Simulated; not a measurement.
**ScCd: convergence with xc grid**

The system is ScCd.

```
Cd Sc
1.0
     3.52626    0.00000    0.00000
     0.00000    3.52626    0.00000
     0.00000    0.00000    3.52626
Cd Sc
1 1
Direct
  0.00000 0.00000 0.00000
  0.50000 0.50000 0.50000
```

The cell comes from a database or a generator and needn't be the stable form of this composition.

* Program: an electronic-structure code
* Task: convergence study
* Functional: PBE
* Potentials or basis: all-electron LAPW, scalar-relativistic
* Cutoff: 199 eV (chosen from the basis error)
* Basis error allowed: 0.001 eV/atom
* k mesh: 8 × 8 × 8
* Occupations: fermi-dirac, width 0.05 eV
* Spin: no spin polarisation

These are the settings of the first run; the series varies xc grid, with any setting tied to it.

Hardware: 1 thread of Arm Neoverse V1, with other jobs on the host.

```
xc grid  energy less the tightest run, at zero smearing (meV/atom)  SCF cycles  CPU time (s)  peak memory (GiB)
      1                                                       0.00           9           7.7               0.29
      2                                                       0.00           9           7.7               0.29
      3                                                       0.00           9           7.9               0.29
      4                                                       0.00           9           8.6               0.29
```

Against the tightest run, the energy stays within 1 meV/atom from 1 on. The tightest run that finished is the yardstick and may itself not be fully converged.
